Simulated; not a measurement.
Input file:

```yaml
crystal:
  lattice:
    - [3.9736345234, 0.0, 0.0]
    - [0.0, 3.9736345234, 0.0]
    - [0.0, 0.0, 4.1183423353]
  atoms:
    - { symbol: Ba, position: [0.0, 0.0, 0.0] }
    - { symbol: Fe, position: [0.5, 0.5, 0.5], spin: 4.39 }
    - { symbol: O, position: [0.5, 0.0, 0.5], spin: 0.28 }
    - { symbol: O, position: [0.0, 0.5, 0.5], spin: 0.28 }
    - { symbol: F, position: [0.5, 0.5, 0.0] }
basis:
  ecutwfc: 420
kpoints:
  mp_grid: { grid: [10, 10, 8] }
hamiltonian:
  xc: pbe
  hubbard: { sites: [{ species: Fe, l: d, u_eff: 5.3 }] }
scf:
  occupations: { method: gaussian, width: 0.01 }
output:
  forces: true
  stress: true
  eigenvalues: true
  populations: true
magnetization:
  spin_polarized: true
relax:
  adjacent_minimum: "off"
  f_tol: 0.01
  max_steps: 30
  cell: { stress_tol: 0.1, fix: [volume] }
```

Command:
```bash
dft run input.yaml --threads 2 --pin off --max-ram 5120MiB --backend cpu --events-out ev --progress --plain --runs-dir out
```

These are results of DFT PBE+U, scalar-relativistic, plane waves, PAW, not measurements.

Part of what the program printed, abridged:

```
Warning: where an SCF of this run starts from atoms to list the orders of its open shells, Fe (site 1, from 0) starts with 4.00 μB on its 3d shell, in the place of the 4.39 μB that the deck gives it: its open shells can hold no more by Hund's first rule. To start from spheres of the given moment, type scf.initial_density.shell_occupations: []
Ba: projections on atomic orbitals take those of the free atom [Kr 4d10] 5s2 5p6 6s2, of charge +0.00 (hamiltonian.pseudopotentials.projection_atoms); the dataset's partial waves leave at most 9.7e-6 of an orbital's norm unspanned inside its sphere
Fe: projections on atomic orbitals take those of the free atom [Ne] 3s2 3p6 3d6 4s2, of charge +0.00 (hamiltonian.pseudopotentials.projection_atoms); the dataset's partial waves leave at most 1.1e-6 of an orbital's norm unspanned inside its sphere
O: projections on atomic orbitals take those of the free atom [He] 2s2 2p4, of charge +0.00 (hamiltonian.pseudopotentials.projection_atoms); the dataset's partial waves leave at most 1.9e-8 of an orbital's norm unspanned inside its sphere
F: projections on atomic orbitals take those of the free atom [He] 2s2 2p5, of charge +0.00 (hamiltonian.pseudopotentials.projection_atoms); the dataset's partial waves leave at most 1.6e-8 of an orbital's norm unspanned inside its sphere
Pseudopotentials: kind: paw
Pseudopotential: Ba, paw, valence charge 10, recommended cutoff 420 eV (normal)
Pseudopotential: Fe, paw, valence charge 16, recommended cutoff 420 eV (normal)
Pseudopotential: O, paw, valence charge 6, recommended cutoff 420 eV (normal)
Pseudopotential: F, paw, valence charge 7, recommended cutoff 420 eV (normal)
Functional definition: PBE
Crystal: 5 atoms, lattice volume = 65.028 Å³
Basis set: ecut = 420 eV, 1293 PW (Γ), exchange–correlation on 54×54×60 points (8 copies of the dense FFT grid, shifted against one another)
Bands: 30, of which v1, the nominal top of the filled ones, is band 23 counted from 1 (22 counted from 0)
Symmetry: 16 space group operations
Space group: P4/mmm (ITA 123), of the structure as read, at distance tolerance 4.0e-5 Å
Magnetic group: BNS 123.339 (UNI 999), of the structure as read, at distance tolerance 4.0e-5 Å
k-points: 105 of 800
Initial density: superposition of atomic densities (chi_scale 0.1, normalization cell, long waves kept (reshape's long-wave potential 0.00 eV rms))
Starting moments: Σ|m| = 4.95 μB on 3 of 5 sites
Initial wavefunctions: pseudopotential atomic-orbital guess
Functional: x = pbe(κ = 0.804, μ = 0.21951497), c = pbe(β = 0.06672455)
SCF iter   1: F=—  HF=-12379.937833 eV  |F-HF|=—  |Δ(HF+E_count)|=         —  Δρ=1.26e-1 (↑1.11e-1 ↓1.26e-1) dr2=3.64e1  dr2_m=2.90e-1  M=4.441 μB ∫|m|=4.443 μB  β_m=0.30  ethr=3.10e-3  ⟨swp⟩=10.6  Hψ=35975  notcnv=0
spin=Collinear: Kerker preconditioning applied to the charge; magnetization (m = ρ↑ − ρ↓) channel mixes plain (no charge-response kernel on spin).
SCF iter   2: F=—  HF=-12375.201844 eV  |F-HF|=—  |Δ(HF+E_count)|=    4.74e0  Δρ=6.37e-2 (↑3.75e-2 ↓6.37e-2) dr2=3.76e0  dr2_m=1.19e0  M=5.000 μB ∫|m|=5.003 μB  β_m=0.30  ethr=3.10e-3  ⟨swp⟩=3.9  Hψ=17197  notcnv=0  defer=537
spin=Collinear: Resta preconditioning applied to the charge; magnetization (m = ρ↑ − ρ↓) channel mixes plain (no charge-response kernel on spin).
SCF iter   3: F=—  HF=-12374.802699 eV  |F-HF|=—  |Δ(HF+E_count)|=   3.99e-1  Δρ=3.76e-2 (↑3.22e-2 ↓3.76e-2) dr2=1.65e0  dr2_m=5.36e-1  M=4.980 μB ∫|m|=4.981 μB  β_m=0.30  ethr=3.10e-3  ⟨swp⟩=3.2  Hψ=11380  notcnv=0  defer=571
SCF iter   4: F=—  HF=-12374.436682 eV  |F-HF|=—  |Δ(HF+E_count)|=   3.66e-1  Δρ=2.42e-2 (↑2.42e-2 ↓1.88e-2) dr2=4.16e-1  dr2_m=2.04e-1  M=4.941 μB ∫|m|=4.941 μB  β_m=1.00  ethr=3.10e-3  ⟨swp⟩=3.4  Hψ=11212  notcnv=0  defer=591
SCF iter   5: F=—  HF=-12374.272638 eV  |F-HF|=—  |Δ(HF+E_count)|=   1.64e-1  Δρ=6.96e-3 (↑5.33e-3 ↓6.96e-3) dr2=6.33e-2  dr2_m=4.99e-3  M=4.980 μB ∫|m|=4.983 μB  β_m=1.00  ethr=9.25e-4  ⟨swp⟩=3.6  Hψ=13396  notcnv=0  defer=596
SCF iter   6: F=—  HF=-12374.283937 eV  |F-HF|=—  |Δ(HF+E_count)|=   1.13e-2  Δρ=4.97e-3 (↑3.16e-3 ↓4.97e-3) dr2=2.21e-2  dr2_m=2.58e-3  M=4.965 μB ∫|m|=4.968 μB  β_m=0.30  ethr=1.41e-4  ⟨swp⟩=3.0  Hψ=11742  notcnv=0  defer=596
Mixer restart at iter 6: flushing history
spin-set hold released at iteration 6 (site moments contracting): the magnetisation degrees of freedom join the quasi-Newton model from the next iteration; the mixer history was flushed
SCF iter   7: F=—  HF=-12374.301666 eV  |F-HF|=—  |Δ(HF+E_count)|=   1.77e-2  Δρ=2.49e-3 (↑2.49e-3 ↓2.43e-3) dr2=7.82e-3  dr2_m=4.46e-4  M=4.980 μB ∫|m|=4.983 μB  β_m=0.60  ethr=4.91e-5  ⟨swp⟩=2.5  Hψ=8894  notcnv=0  defer=597
SCF iter   8: F=—  HF=-12374.325256 eV  |F-HF|=—  |Δ(HF+E_count)|=   2.36e-2  Δρ=3.91e-3 (↑1.81e-3 ↓3.91e-3) dr2=1.65e-2  dr2_m=8.86e-4  M=4.980 μB ∫|m|=4.983 μB  β_m=0.52  ethr=1.74e-5  ⟨swp⟩=3.0  Hψ=12338  notcnv=0  defer=598
SCF iter   9: F=—  HF=-12374.323677 eV  |F-HF|=—  |Δ(HF+E_count)|=   1.58e-3  Δρ=5.89e-4 (↑3.13e-4 ↓5.89e-4) dr2=3.01e-4  dr2_m=5.71e-5  M=4.984 μB ∫|m|=4.988 μB  β_m=0.66  ethr=1.74e-5  ⟨swp⟩=2.9  Hψ=12757  notcnv=0  defer=597
SCF iter  10: F=—  HF=-12374.323806 eV  |F-HF|=—  |Δ(HF+E_count)|=   1.29e-4  Δρ=3.23e-4 (↑2.08e-4 ↓3.23e-4) dr2=1.19e-4  dr2_m=2.27e-5  M=4.986 μB ∫|m|=4.990 μB  β_m=0.76  ethr=6.68e-7  ⟨swp⟩=2.1  Hψ=11589  notcnv=0  defer=593
SCF iter  11: F=—  HF=-12374.323869 eV  |F-HF|=—  |Δ(HF+E_count)|=   6.32e-5  Δρ=2.53e-4 (↑1.71e-4 ↓2.53e-4) dr2=4.47e-5  dr2_m=1.48e-5  M=4.990 μB ∫|m|=4.993 μB  β_m=0.88  ethr=2.64e-7  ⟨swp⟩=2.5  Hψ=9988  notcnv=0  defer=593
SCF iter  12: F=—  HF=-12374.323893 eV  |F-HF|=—  |Δ(HF+E_count)|=   2.37e-5  Δρ=1.25e-4 (↑8.02e-5 ↓1.25e-4) dr2=1.13e-5  dr2_m=1.68e-6  M=4.989 μB ∫|m|=4.993 μB  β_m=0.94  ethr=9.93e-8  ⟨swp⟩=2.0  Hψ=8543  notcnv=0  defer=593
SCF iter  13: F=—  HF=-12374.323921 eV  |F-HF|=—  |Δ(HF+E_count)|=   2.81e-5  Δρ=2.79e-4 (↑1.68e-4 ↓2.79e-4) dr2=5.36e-5  dr2_m=1.85e-5  M=4.986 μB ∫|m|=4.989 μB  β_m=0.97  ethr=2.52e-8  ⟨swp⟩=2.0  Hψ=10332  notcnv=0  defer=593  recentre
SCF iter  14: F=—  HF=-12374.323934 eV  |F-HF|=—  |Δ(HF+E_count)|=   1.27e-5  Δρ=1.30e-4 (↑9.44e-5 ↓1.30e-4) dr2=1.58e-5  dr2_m=1.12e-6  M=4.984 μB ∫|m|=4.988 μB  β_m=0.83  ethr=2.52e-8  ⟨swp⟩=2.4  Hψ=10418  notcnv=0  defer=593
SCF iter  15: F=—  HF=-12374.323944 eV  |F-HF|=—  |Δ(HF+E_count)|=   1.02e-5  Δρ=9.64e-5 (↑4.35e-5 ↓9.64e-5) dr2=3.97e-6  dr2_m=1.01e-6  M=4.982 μB ∫|m|=4.986 μB  β_m=0.08  ethr=2.52e-8  ⟨swp⟩=2.1  Hψ=10978  notcnv=0  defer=593
SCF iter  16: F=—  HF=-12374.323955 eV  |F-HF|=—  |Δ(HF+E_count)|=   1.10e-5  Δρ=6.72e-5 (↑2.59e-5 ↓6.72e-5) dr2=1.77e-6  dr2_m=5.73e-7  M=4.981 μB ∫|m|=4.984 μB  β_m=0.37  ethr=8.83e-9  ⟨swp⟩=2.0  Hψ=10371  notcnv=0  defer=593
SCF iter  17: F=—  HF=-12374.323928 eV  |F-HF|=—  |Δ(HF+E_count)|=   2.74e-5  Δρ=3.09e-4 (↑2.11e-4 ↓3.09e-4) dr2=3.87e-5  dr2_m=2.89e-5  M=4.980 μB ∫|m|=4.984 μB  β_m=0.79  ethr=3.93e-9  ⟨swp⟩=3.0  Hψ=12286  notcnv=0  defer=593  recentre
SCF iter  18: F=—  HF=-12374.323947 eV  |F-HF|=—  |Δ(HF+E_count)|=   1.95e-5  Δρ=9.22e-5 (↑6.71e-5 ↓9.22e-5) dr2=1.53e-6  dr2_m=2.92e-6  M=4.982 μB ∫|m|=4.985 μB  β_m=0.62  ethr=3.93e-9  ⟨swp⟩=3.0  Hψ=13780  notcnv=0  defer=593
SCF iter  19: F=—  HF=-12374.323962 eV  |F-HF|=—  |Δ(HF+E_count)|=   1.49e-5  Δρ=2.76e-5 (↑2.12e-5 ↓2.76e-5) dr2=4.43e-7  dr2_m=2.41e-7  M=4.980 μB ∫|m|=4.984 μB  β_m=0.66  ethr=3.39e-9  ⟨swp⟩=2.3  Hψ=10597  notcnv=0  defer=593
SCF iter  20: F=—  HF=-12374.323961 eV  |F-HF|=—  |Δ(HF+E_count)|=   1.17e-6  Δρ=6.62e-5 (↑4.36e-5 ↓6.62e-5) dr2=1.86e-6  dr2_m=1.29e-6  M=4.980 μB ∫|m|=4.984 μB  β_m=0.76  ethr=9.85e-10  ⟨swp⟩=2.7  Hψ=10865  notcnv=0  defer=593  recentre
SCF iter  21: F=-12374.323962 eV  HF=-12374.323962 eV  |F-HF|=5.58e-10  |Δ(HF+E_count)|=   1.56e-6  Δρ=4.61e-6 (↑3.15e-6 ↓4.61e-6) dr2=1.14e-8  dr2_m=5.70e-9  M=4.980 μB ∫|m|=4.984 μB  ethr=2.22e-10  ⟨swp⟩=13.2  Hψ=39368  notcnv=0
the search or the solves at the SCF's close seem to have found levels that the self-consistency loop had missed (the run counts 3). By its estimate they hold under 1e-12 electrons; where the run keeps them, the occupations were computed again with them
SCF 1 converged in 21 iterations: F = -12374.323962 eV  dr2 = 1.14e-8
relax step   1: F+E_penalty+E_count = -12374.32396248 eV  Δ(F+E_penalty+E_count) = +0.000e0 eV  max|allowed force component| = 1.382e-28 eV/Å  Δτ_max = 0.0000 Å  P = +8.317 GPa  Ω = 65.028 Å³  fix = [volume]  reactions: volume +8.317 GPa (21 SCF iters, dr2 threshold 1.00e-7 eV, accepted)
Initial density: handed on by an earlier stage of this run
Starting moments: Σ|m| = 4.95 μB on 3 of 5 sites; this step starts from the density that it was given
Initial wavefunctions: those handed on with the density
SCF iter   1: F=—  HF=-12374.324145 eV  |F-HF|=—  |Δ(HF+E_count)|=         —  Δρ=6.70e-5 (↑5.93e-5 ↓6.70e-5) dr2=7.29e-6  dr2_m=5.43e-7  M=4.980 μB ∫|m|=4.984 μB  β_m=0.30  ethr=1.15e-8  ⟨swp⟩=3.1  Hψ=40457  notcnv=0
spin=Collinear: Resta preconditioning applied to the charge; magnetization (m = ρ↑ − ρ↓) channel mixes plain (no charge-response kernel on spin).
SCF iter   2: F=—  HF=-12374.324144 eV  |F-HF|=—  |Δ(HF+E_count)|=   5.87e-7  Δρ=5.04e-5 (↑4.36e-5 ↓5.04e-5) dr2=4.50e-6  dr2_m=3.26e-7  M=4.980 μB ∫|m|=4.984 μB  β_m=0.65  ethr=1.15e-8  ⟨swp⟩=1.0  Hψ=6301  notcnv=0
SCF iter   3: F=—  HF=-12374.324143 eV  |F-HF|=—  |Δ(HF+E_count)|=   7.80e-7  Δρ=2.90e-5 (↑1.35e-5 ↓2.90e-5) dr2=8.37e-7  dr2_m=5.99e-8  M=4.981 μB ∫|m|=4.984 μB  β_m=0.55  ethr=1.00e-8  ⟨swp⟩=2.0  Hψ=9506  notcnv=0
SCF iter   4: F=-12374.324143 eV  HF=-12374.324143 eV  |F-HF|=2.84e-8  |Δ(HF+E_count)|=   1.28e-7  Δρ=6.86e-6 (↑6.86e-6 ↓5.75e-6) dr2=9.48e-8  dr2_m=3.77e-9  M=4.981 μB ∫|m|=4.984 μB  ethr=9.34e-10  ⟨swp⟩=6.4  Hψ=27103  notcnv=0
SCF 2 converged in 4 iterations: F = -12374.324143 eV  dr2 = 9.48e-8
relax step   2: F+E_penalty+E_count = -12374.32414313 eV  Δ(F+E_penalty+E_count) = -1.806e-4 eV  max|allowed force component| = 2.666e-29 eV/Å  Δτ_max = 0.0000 Å  P = +8.294 GPa  Ω = 65.028 Å³  energy of the carried Pulay correction = -1.067e-5 eV  fix = [volume]  reactions: volume +8.294 GPa (4 SCF iters, dr2 threshold 4.20e-7 eV, accepted)
SCF iter   1: F=—  HF=-12374.324218 eV  |F-HF|=—  |Δ(HF+E_count)|=         —  Δρ=9.76e-5 (↑7.14e-5 ↓9.76e-5) dr2=1.37e-5  dr2_m=1.52e-6  M=4.981 μB ∫|m|=4.985 μB  β_m=0.30  ethr=2.19e-8  ⟨swp⟩=3.1  Hψ=40313  notcnv=0
spin=Collinear: Kerker preconditioning applied to the charge; magnetization (m = ρ↑ − ρ↓) channel mixes plain (no charge-response kernel on spin).
SCF iter   2: F=—  HF=-12374.324218 eV  |F-HF|=—  |Δ(HF+E_count)|=   7.65e-8  Δρ=7.90e-5 (↑5.75e-5 ↓7.90e-5) dr2=1.01e-5  dr2_m=1.07e-6  M=4.981 μB ∫|m|=4.985 μB  β_m=0.52  ethr=2.19e-8  ⟨swp⟩=1.0  Hψ=6303  notcnv=0
SCF iter   3: F=—  HF=-12374.324218 eV  |F-HF|=—  |Δ(HF+E_count)|=   2.76e-7  Δρ=3.04e-5 (↑2.21e-5 ↓3.04e-5) dr2=1.84e-6  dr2_m=1.67e-7  M=4.982 μB ∫|m|=4.986 μB  β_m=0.78  ethr=2.19e-8  ⟨swp⟩=2.5  Hψ=9966  notcnv=0
SCF iter   4: F=—  HF=-12374.324218 eV  |F-HF|=—  |Δ(HF+E_count)|=   5.40e-7  Δρ=2.94e-5 (↑2.30e-5 ↓2.94e-5) dr2=1.04e-6  dr2_m=1.87e-7  M=4.983 μB ∫|m|=4.986 μB  β_m=0.83  ethr=4.10e-9  ⟨swp⟩=2.2  Hψ=10087  notcnv=0
SCF iter   5: F=—  HF=-12374.324219 eV  |F-HF|=—  |Δ(HF+E_count)|=   7.80e-7  Δρ=1.70e-5 (↑1.53e-5 ↓1.70e-5) dr2=2.12e-7  dr2_m=7.07e-8  M=4.983 μB ∫|m|=4.987 μB  β_m=0.90  ethr=2.31e-9  ⟨swp⟩=2.1  Hψ=10755  notcnv=0
SCF iter   6: F=—  HF=-12374.324220 eV  |F-HF|=—  |Δ(HF+E_count)|=   4.64e-7  Δρ=2.81e-5 (↑1.29e-5 ↓2.81e-5) dr2=3.69e-7  dr2_m=1.64e-7  M=4.984 μB ∫|m|=4.987 μB  β_m=0.95  ethr=2.88e-10  ⟨swp⟩=6.1  Hψ=26567  notcnv=0
SCF iter   7: F=—  HF=-12374.324221 eV  |F-HF|=—  |Δ(HF+E_count)|=   1.15e-6  Δρ=4.19e-5 (↑2.20e-5 ↓4.19e-5) dr2=1.27e-6  dr2_m=3.21e-7  M=4.985 μB ∫|m|=4.988 μB  β_m=0.44  ethr=4.71e-10  ⟨swp⟩=2.0  Hψ=10980  notcnv=0  recentre
SCF iter   8: F=—  HF=-12374.324221 eV  |F-HF|=—  |Δ(HF+E_count)|=   1.09e-7  Δρ=2.34e-5 (↑1.29e-5 ↓2.34e-5) dr2=2.14e-7  dr2_m=1.40e-7  M=4.985 μB ∫|m|=4.988 μB  β_m=0.39  ethr=4.71e-10  ⟨swp⟩=2.0  Hψ=9723  notcnv=0
SCF iter   9: F=—  HF=-12374.324222 eV  |F-HF|=—  |Δ(HF+E_count)|=   1.18e-6  Δρ=1.94e-5 (↑1.27e-5 ↓1.94e-5) dr2=1.03e-7  dr2_m=1.16e-7  M=4.986 μB ∫|m|=4.989 μB  β_m=0.22  ethr=2.88e-10  ⟨swp⟩=5.8  Hψ=26395  notcnv=0
SCF iter  10: F=-12374.324223 eV  HF=-12374.324223 eV  |F-HF|=1.38e-7  |Δ(HF+E_count)|=   1.21e-6  Δρ=1.31e-5 (↑8.48e-6 ↓1.31e-5) dr2=3.27e-8  dr2_m=4.98e-8  M=4.987 μB ∫|m|=4.990 μB  ethr=2.29e-10  ⟨swp⟩=6.2  Hψ=27326  notcnv=0
SCF 3 converged in 10 iterations: F = -12374.324223 eV  dr2 = 3.27e-8
relax step   3: F+E_penalty+E_count = -12374.32422313 eV  Δ(F+E_penalty+E_count) = -8.000e-5 eV  max|allowed force component| = 3.023e-28 eV/Å  Δτ_max = 0.0000 Å  P = +8.292 GPa  Ω = 65.028 Å³  energy of the carried Pulay correction = -2.403e-5 eV  fix = [volume]  reactions: volume +8.292 GPa (10 SCF iters, dr2 threshold 1.30e-7 eV, accepted)
Initial wavefunctions: pseudopotential atomic-orbital guess (no wavefunctions were taken with the density)
SCF iter   1: F=—  HF=-12374.324156 eV  |F-HF|=—  |Δ(HF+E_count)|=         —  Δρ=8.86e-5 (↑8.86e-5 ↓3.92e-5) dr2=2.52e-7  dr2_m=4.47e-7  M=4.987 μB ∫|m|=4.990 μB  β_m=0.30  ethr=8.47e-7  ⟨swp⟩=3.7  Hψ=52590  notcnv=0
spin=Collinear: Kerker preconditioning applied to the charge; magnetization (m = ρ↑ − ρ↓) channel mixes plain (no charge-response kernel on spin).
SCF iter   2: F=—  HF=-12374.324220 eV  |F-HF|=—  |Δ(HF+E_count)|=   6.40e-5  Δρ=6.26e-5 (↑6.26e-5 ↓2.98e-5) dr2=1.48e-7  dr2_m=2.53e-7  M=4.987 μB ∫|m|=4.990 μB  β_m=0.65  ethr=5.61e-10  ⟨swp⟩=2.9  Hψ=10365  notcnv=0
SCF iter   3: F=—  HF=-12374.324282 eV  |F-HF|=—  |Δ(HF+E_count)|=   6.26e-5  Δρ=1.25e-5 (↑9.79e-6 ↓1.25e-5) dr2=3.25e-8  dr2_m=5.28e-8  M=4.987 μB ∫|m|=4.991 μB  β_m=0.82  ethr=3.28e-10  ⟨swp⟩=2.0  Hψ=10882  notcnv=0
SCF iter   4: F=—  HF=-12374.324282 eV  |F-HF|=—  |Δ(HF+E_count)|=   2.18e-7  Δρ=2.07e-5 (↑9.71e-6 ↓2.07e-5) dr2=2.71e-7  dr2_m=8.37e-8  M=4.987 μB ∫|m|=4.991 μB  β_m=0.61  ethr=7.22e-11  ⟨swp⟩=2.0  Hψ=11039  notcnv=0  recentre
SCF iter   5: F=—  HF=-12374.324283 eV  |F-HF|=—  |Δ(HF+E_count)|=   4.21e-7  Δρ=9.58e-6 (↑5.02e-6 ↓9.58e-6) dr2=6.79e-8  dr2_m=8.81e-9  M=4.988 μB ∫|m|=4.992 μB  β_m=0.96  ethr=7.22e-11  ⟨swp⟩=3.0  Hψ=14691  notcnv=0
SCF iter   6: F=—  HF=-12374.324283 eV  |F-HF|=—  |Δ(HF+E_count)|=   3.48e-7  Δρ=5.44e-6 (↑5.44e-6 ↓3.07e-6) dr2=2.04e-8  dr2_m=4.10e-9  M=4.989 μB ∫|m|=4.992 μB  β_m=0.90  ethr=7.22e-11  ⟨swp⟩=2.4  Hψ=11234  notcnv=0
SCF iter   7: F=—  HF=-12374.324283 eV  |F-HF|=—  |Δ(HF+E_count)|=   7.01e-8  Δρ=2.50e-6 (↑1.59e-6 ↓2.50e-6) dr2=5.29e-9  dr2_m=1.26e-9  M=4.989 μB ∫|m|=4.993 μB  β_m=0.92  ethr=4.53e-11  ⟨swp⟩=2.5  Hψ=11263  notcnv=0
SCF iter   8: F=—  HF=-12374.324283 eV  |F-HF|=—  |Δ(HF+E_count)|=   3.93e-8  Δρ=2.80e-6 (↑1.59e-6 ↓2.80e-6) dr2=6.65e-9  dr2_m=1.64e-9  M=4.990 μB ∫|m|=4.993 μB  β_m=0.96  ethr=1.18e-11  ⟨swp⟩=3.0  Hψ=14535  notcnv=0
SCF iter   9: F=—  HF=-12374.324283 eV  |F-HF|=—  |Δ(HF+E_count)|=   1.40e-8  Δρ=1.03e-6 (↑8.93e-7 ↓1.03e-6) dr2=1.12e-9  dr2_m=1.58e-10  M=4.990 μB ∫|m|=4.994 μB  β_m=0.87  ethr=1.18e-11  ⟨swp⟩=3.0  Hψ=13286  notcnv=0
SCF iter  10: F=-12374.324283 eV  HF=-12374.324283 eV  |F-HF|=4.18e-11  |Δ(HF+E_count)|=  5.07e-10  Δρ=4.03e-7 (↑2.01e-7 ↓4.03e-7) dr2=1.66e-10  dr2_m=1.51e-11  M=4.990 μB ∫|m|=4.994 μB  β_m=0.93  ethr=1.00e-12  ⟨swp⟩=4.2  Hψ=30257  notcnv=0
SCF iter  11: F=-12374.324283 eV  HF=-12374.324283 eV  |F-HF|=6.18e-11  |Δ(HF+E_count)|=  2.73e-11  Δρ=3.63e-7 (↑1.52e-7 ↓3.63e-7) dr2=1.09e-10  dr2_m=2.18e-11  M=4.990 μB ∫|m|=4.994 μB  ethr=1.00e-12  ⟨swp⟩=3.0  Hψ=21558  notcnv=0
SCF 4 converged in 11 iterations: F = -12374.324283 eV  dr2 = 1.09e-10
SCF converged after 11 iterations
an eigenvalue changed by more than its tolerance at an iteration that met the thresholds in force, so the SCF went on 1 time: the last check found none over its tolerance
Magnetization: 4.9902 μB (24.9951 up, 20.0049 down)
Absolute magnetization: 4.9938 μB (∫|ρ↑−ρ↓|, with the PAW one-centre terms)
Spin contamination: 0.0053 ħ² per cell (⟨S²⟩ above its minimum at these occupations)
Per-site moments (μB) at R_I (Å): [(0.00305345, 1.16032474), (3.96224332, 0.82047349), (0.24502602, 0.82047349), (0.24502602, 0.82047349), (0.08954719, 0.84752213)]
Free energy (F): -12374.324283 eV
Harris-Foulkes:  -12374.324283 eV  (|F-HF|=6.18e-11)
Internal energy: -12374.324251 eV  (E = F + TS)
E sigma→0 (E₀):  -12374.324267 eV
Entropy (-TS):   -0.000033 eV (-0.007 meV/atom)
Fermi energy:    12.024436 eV
--- Per-component energies (eV) ---
  E_band       = -354.222122
  E_kinetic    = 1063.331358
  E_local      = -4456.852800  (includes V_loc(G=0)·N_el)
  E_nonlocal   = 451.939414
  E_hartree    = 1822.754213
  E_xc         = -513.029900
  E_vxc        = -577.595599  (∫ρ·V_xc dr)
  E_hubbard    = 1.774406  (on-site DFT+U / exact-exchange correction)
  E_vhub       = -11.768241  (the Hubbard potential's part of the band-sum identity)
  E_paw        = -7108.268571  (= ΣΔE_a)
  E_vpaw       = -468.791747  (= ΣTr[D̂ρ^β])
  E_aug_tail   = 0.007625  (compensation charges beyond the density's cutoff)
  E_ewald      = -3635.979994
  E_smearing   = -0.000033  (= −TS)
--- Forces (eV/Å), atoms counted from 1 ---
  atom   1  Ba     0.00000000     0.00000000     0.00000000
  atom   2  Fe     0.00000000     0.00000000     0.00000000
  atom   3  O      0.00000000     0.00000000     0.00000000
  atom   4  O      0.00000000     0.00000000     0.00000000
  atom   5  F      0.00000000     0.00000000     0.00000000
--- Stress (GPa, compression-positive) ---
        8.340894       0.000000       0.000000
        0.000000       8.340894       0.000000
        0.000000       0.000000       8.242197
  P = ⅓ Tr σ = 8.3080 GPa (83.080 kbar)
--- Band table (eV; the first three rows and the last of 210) ---
  k-point 0 ↑: bands = ["-81.0857", "-47.3766", "-46.8681", "-46.8681", "-15.0929", "-13.4053", "-6.5465", "-5.9702", "-0.1970", "-0.1970", "-0.0497", "2.9610", "2.9610", "3.3312", "3.7199", "4.1680", "4.7732", "5.4576", "5.4576", "7.5800", "7.5800", "9.2625", "9.4274", "10.0314", "10.0314", "14.6541", "14.7076", "15.9594", "17.9188", "17.9188"]
  k-point 1 ↑: bands = ["-81.0857", "-47.3768", "-46.8681", "-46.8681", "-15.0789", "-13.3851", "-6.6086", "-5.9658", "-0.1882", "-0.1882", "0.0156", "2.9360", "2.9360", "2.9479", "3.3327", "4.7727", "4.9554", "5.5354", "5.5354", "7.4940", "7.4940", "9.1301", "9.2185", "9.9750", "9.9750", "14.8835", "14.9840", "16.2983", "17.9754", "18.1492"]
  k-point 2 ↑: bands = ["-81.0857", "-47.3771", "-46.8681", "-46.8681", "-15.0446", "-13.3351", "-6.7550", "-5.9550", "-0.1672", "-0.1672", "0.1667", "2.1436", "2.8841", "2.8841", "3.3363", "4.7713", "5.7276", "5.7276", "5.8155", "7.2727", "7.2727", "8.7396", "8.8438", "9.8514", "9.8514", "15.4973", "15.6527", "17.1587", "18.0405", "18.7202"]
  k-point 104 ↓: bands = ["-76.0235", "-42.3317", "-41.9785", "-41.9785", "-14.6792", "-13.3099", "-5.3993", "-5.3993", "-0.9005", "-0.9005", "-0.4098", "3.3369", "5.8264", "5.8264", "6.1904", "7.1055", "8.4254", "9.4953", "9.4953", "11.0339", "13.2919", "13.2919", "13.5013", "14.3930", "15.4157", "15.7556", "16.6999", "16.6999", "20.0789", "20.2014"]
Occupation matrices written to <dir>
--- Relaxed structure (3 steps of the walk, 3 accepted, 1 SCFs on fresh bases) ---
  F+E_penalty+E_count = -12374.32428338 eV   max|allowed force component| = 2.367e-28 eV/Å   (the final SCF, on the basis selected at the relaxed cell)
  cell:  # Å, volume = 65.0277 Å³
    - [3.97805329, 0.0, 0.0]
    - [0.0, 3.97805329, 0.0]
    - [0.0, 0.0, 4.10919820]
  atoms:
    - { symbol: Ba, position: [0.0, 0.0, 0.0] }
    - { symbol: Fe, position: [0.50000000, 0.50000000, 0.50000000] }
    - { symbol: O, position: [0.50000000, 0.0, 0.50000000] }
    - { symbol: O, position: [0.0, 0.50000000, 0.50000000] }
    - { symbol: F, position: [0.50000000, 0.50000000, 0.0] }
--- Löwdin populations: 5 sites ---
  site symbol q [e]    m [muB]
     0     Ba      8.2647     0.0076
     1     Fe     14.3520     4.1420
     2      O      7.1320     0.3489
     3      O      7.1320     0.3489
     4      F      7.6766     0.1123
  spilling = 0.009838 (of n_electrons = 45.000000)
```

The relaxation met its thresholds.

The run took 74 s on 2 threads of Arm Neoverse V2 (shared host), peak memory 0.74 GiB.

The state reached may not be the lowest one. Spin-orbit coupling is left out, which matters for the bands of heavy elements. The cell holds one magnetic atom, so it can only be ferromagnetic; an antiferromagnetic order may lie lower. The smearing is narrow for a metal on this mesh.